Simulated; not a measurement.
CsICl₂ (R-3m) from a database structure at its r2SCAN geometry, run in a PAW code at 2 levels of theory. No spin polarisation and no zero-point or thermal motion.

The DDH-PBE0 input:
```yaml
crystal:
  lattice:
    - [3.1759459805, 1.8336332668, 4.1527805407]
    - [-3.1759459805, 1.8336332668, 4.1527805407]
    - [0.0, -3.6672665335, 4.1527805407]
  atoms:
    - { symbol: Cs, position: [0.0, 0.0, 0.0] }
    - { symbol: I, position: [0.5, 0.5, 0.5] }
    - { symbol: Cl, position: [0.7054897626, 0.7054897626, 0.7054897626] }
    - { symbol: Cl, position: [0.2945102374, 0.2945102374, 0.2945102374] }
  host: atoms
kpoints:
  mp_grid: { grid: [4, 4, 4] }
  band_path:
    path:
      - [0.0, 0.0, 0.0]
      - [0.5, 0.5, 0.5]
      - [0.7033595567, 0.2966404433, 0.5]
      - [0.5, -0.2966404433, 0.2966404433]
      - [0.5, 0.0, 0.0]
      - [0.3983202217, -0.3983202217, 0.0]
      - [0.6016797783, 0.0, 0.3983202217]
      - [0.5, 0.0, 0.5]
      - [0.0, 0.5, 0.5]
      - [0.213542, 0.213542, 0.213542]
      - [0.3333333333, -0.5, -0.5]
    npoints: 1
hamiltonian:
  xc:
    exchange: pbe
    correlation: pbe
    exx: { coeff: inverse_dielectric }
scf:
  occupations: { method: fixed }
  n_extra_bands: 5
output:
  forces: true
  stress: true
  eigenvalues: true
```

Main results, then, where recorded, the levels near the gap in eV from the Fermi energy (columns number the bands from 0), one row a point of the path (Γ, T, H₂, H₀, L, S₀, S₂, F, F, Γ–T (0.43), (1/3, -1/2, -1/2)):
```
Crystal: 4 atoms, lattice volume = 145.103 Å³
Symmetry: 12 space group operations
Space group: R-3m (ITA 166)
```
```
ε∞ on k-mesh 2×2×2 of a primitive cell: xx 2.7501, yy 2.7501, zz 4.4976; 3/Tr ε∞, of that cell with its empty space = 0.3000697107945714
Basis set: ecut = 420 eV, 2845 PW (Γ)
Bands: 25, of which v1, the nominal top of the filled ones, is band 20 counted from 1 (19 counted from 0)
k-points: 13 of 64
hybrid outer 1: dexx = +1.918e-2 eV, tail = 1.23e-4 eV
hybrid outer 2: dexx = +2.658e-6 eV, tail = 4.81e-8 eV, Δε = 4.42e-3 eV, ΔF = 9.11e-4 eV/Å
Free energy (F): -15358.540532 eV
Fermi energy:    1.922723 eV
--- Forces (eV/Å), atoms counted from 1 ---
  atom   1  Cs      0.00000      0.00000      0.00000
  atom   2  I       0.00000      0.00000      0.00000
  atom   3  Cl      0.00000      0.00000    -0.26345
  atom   4  Cl      0.00000      0.00000      0.26345
--- Stress (GPa, compression-positive) ---
        0.423947       0.000000       0.000000
        0.000000       0.423947       0.000000
        0.000000       0.000000      -1.136644
  P = ⅓ Tr σ = -0.0963 GPa (-0.963 kbar)
```
```tsv
band_15	band_16	band_17	band_18	band_19	band_20	band_21	band_22
-2.012	-1.947	-1.947	-0.956	-0.956	5.017	7.162	7.688
-1.645	-1.645	-1.434	-0.122	-0.122	4.673	8.845	9.253
-1.982	-1.649	-1.554	-0.360	-0.174	4.654	8.415	8.835
-1.982	-1.649	-1.554	-0.360	-0.174	4.654	8.415	8.835
-2.007	-1.892	-1.637	-1.226	-0.250	4.644	9.155	9.219
-2.315	-1.667	-1.624	-0.768	-0.090	4.804	8.015	8.195
-2.315	-1.667	-1.624	-0.768	-0.090	4.804	8.015	8.195
-2.331	-1.656	-1.616	-0.741	0.000	4.796	7.739	8.125
-2.331	-1.656	-1.616	-0.741	0.000	4.796	7.739	8.125
-1.706	-1.706	-1.602	-0.704	-0.704	4.459	7.808	8.414
-1.775	-1.647	-1.490	-0.263	-0.092	4.693	8.687	8.974
```

With DDH-PBE0 the valence top lies at F and the conduction bottom at Γ–T (0.43 of the way from Γ), 4.46 eV higher; the smallest vertical gap, at k = (1/4, -1/2, -1/2), is 4.78 eV.

PBE0. Against the first input these blocks differ (the band path and keys that only write files left aside):
```yaml
hamiltonian:
  xc: pbe0
```
(crystal.host left out)

```
Basis set: ecut = 420 eV, 2845 PW (Γ)
Bands: 25, of which v1, the nominal top of the filled ones, is band 20 counted from 1 (19 counted from 0)
k-points: 13 of 64
hybrid outer 1: dexx = +1.131e-2 eV, tail = 5.86e-5 eV
hybrid outer 2: dexx = +8.100e-7 eV, tail = 1.68e-8 eV, Δε = 3.22e-3 eV, ΔF = 1.04e-3 eV/Å
Free energy (F): -15356.626324 eV
Fermi energy:    2.169275 eV
--- Forces (eV/Å), atoms counted from 1 ---
  atom   1  Cs      0.00000      0.00000      0.00000
  atom   2  I       0.00000      0.00000      0.00000
  atom   3  Cl      0.00000      0.00000    -0.21389
  atom   4  Cl      0.00000      0.00000      0.21389
--- Stress (GPa, compression-positive) ---
        0.485706       0.000000       0.000000
        0.000000       0.485706       0.000000
        0.000000       0.000000      -0.798380
  P = ⅓ Tr σ = 0.0577 GPa (0.577 kbar)
```
```tsv
band_15	band_16	band_17	band_18	band_19	band_20	band_21	band_22
-2.029	-1.912	-1.912	-0.941	-0.941	4.620	6.776	7.310
-1.608	-1.608	-1.464	-0.121	-0.121	4.282	8.440	8.866
-1.941	-1.611	-1.578	-0.359	-0.172	4.265	8.024	8.442
-1.941	-1.611	-1.578	-0.359	-0.172	4.265	8.024	8.442
-1.970	-1.853	-1.659	-1.210	-0.247	4.258	8.757	8.811
-2.270	-1.691	-1.586	-0.759	-0.091	4.413	7.631	7.804
-2.270	-1.691	-1.586	-0.759	-0.091	4.413	7.631	7.804
-2.289	-1.642	-1.618	-0.732	0.000	4.405	7.358	7.735
-2.289	-1.642	-1.618	-0.732	0.000	4.405	7.358	7.735
-1.669	-1.669	-1.626	-0.696	-0.696	4.076	7.411	8.029
-1.737	-1.610	-1.518	-0.261	-0.091	4.303	8.297	8.572
```

PBE0 gives an indirect gap of 4.08 eV, from F to Γ–T (0.43 of the way from Γ); the least direct gap is 4.39 eV at k = (1/4, -1/2, -1/2). The mean stress is close to zero (0.1 GPa). The stress of a hybrid is loosely converged here.

Totals of different functionals can't be compared.

Spin-orbit coupling is left out, which matters wherever the heavy atoms make up the band edges.

The meshes of the hybrids are coarse, so their gaps aren't converged to the digits shown.

Time and hardware: 6 timed runs behind this (inputs of 4 atoms) took 4.8 s to 2.9 min of wall time each (median 20 s), on 2 threads of Intel Xeon 6975P-C (Granite Rapids). Among them: PBE band structure, 4.8 s; PBE relaxation, 9.5 s; r2SCAN relaxation, 16 s; PBE0 single point, 1.9 min. Launch command: `dft run input.yaml --threads 2 --pin off --max-ram 2211MiB --backend cpu --events-out ev --progress --plain --runs-dir out`. The times give a sense of scale, and aren't a controlled comparison. The machines were shared, so the times are rough. The program was a development build.
